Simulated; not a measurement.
**An inverse problem**

Cell vectors (Å):

```
 1.9676  1.1360  6.5897
-1.9676  1.1360  6.5897
 0.0000 -2.2720  6.5897
```

```csv
atom,a,b,c
X,0.0000,0.0000,0.0000
Y,0.5000,0.5000,0.5000
S,0.2426,0.2426,0.2426
S,0.7574,0.7574,0.7574
```

These are results of PBEsol, PAW on the program's default frozen-core files (fitted under PBE), scalar-relativistic, not measurements. k mesh 6×6×6, strains of ±0.005, fixed occupations.

Elastic constants of a crystal by Kohn-Sham DFT: slopes of the stress over finite engineering strains of the given cell, Voigt indices, Cartesian axes as in the cell vectors.

| index | elastic (GPa) |
| --- | --- |
| 11 | 111.3 |
| 12 | 29.1 |
| 13 | 25 |
| 14 | 5.4 |
| 33 | 68.5 |
| 44 | 26.4 |

Problem. All X atoms are one element. Which one was computed?

Solution. Na; the crystal is NaYS$_{2}$ (R-3m).

Keep in mind: frozen-core PAW files fitted under PBE, their cores solved anew for the functional of the run.

Timing: the PBEsol elastic-constant run behind this (4 atoms in its input) took 73 s (wall time) on 2 threads of AMD EPYC 7R43 (Zen 3), with a peak memory of 0.56 GiB. The host was shared, and the program was a development build.
